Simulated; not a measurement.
**Which way does AlN + GaP ⇌ AlP + GaN run?**

Plane-wave DFT with scalar-relativistic PAW potentials, cutoff 420 eV, Γ-centred meshes chosen by cell and gap, Gaussian smearing with energies taken to zero width. Every cell was relaxed (cell and atoms) in a run of its own, within the symmetry of its start. Functional: LDA.

Total energies hold large constants for each element; a whole number of eV per atom of each element is taken off below, which cancels in a balanced reaction.

```tsv
compound	lowest structure computed	structures tried	V (Å³/atom)	gap on mesh (eV)	E (eV per formula unit, common shift removed)
AlN	P6_3mc	2	10.21	4.42	-2.8571
GaP	F-43m	2	19.59	1.43	-0.7655
AlP	F-43m	2	20.06	1.42	-1.0413
GaN	P6_3mc	3	11.05	2.13	-1.0947
```

Question: Work out the reaction energy at 0 K.

Answer: ΔE = E(AlP) + E(GaN) − E(AlN) − E(GaP) = 1.487 eV, or 143 kJ per mole of reaction (372 meV/atom). The left side is lower: Al takes N and Ga takes P. Pauling's electronegativities (Al 1.61, Ga 1.81; N 3.04, P 2.19) would pair Al with N, the most ionic bond; the result follows that. All four are computed as solids; where they are solids at ordinary conditions entropy changes little. A lower structure that wasn't tried would shift the value, and mixed crystals may lie lower than either side.

Cost: 4 timed runs behind this (LDA cell relaxation; inputs of 2 to 4 atoms) took 6.3 to 34 s of wall time each, on 1 to 4 threads of various AMD EPYC, Arm Neoverse and Intel Xeon processors. Launch command of the longest: `dft run input.yaml --threads 4 --pin off --max-ram 8192MiB --backend cpu --events-out ev --progress --plain --runs-dir out`. The hosts were shared with other jobs. The program was a development build.
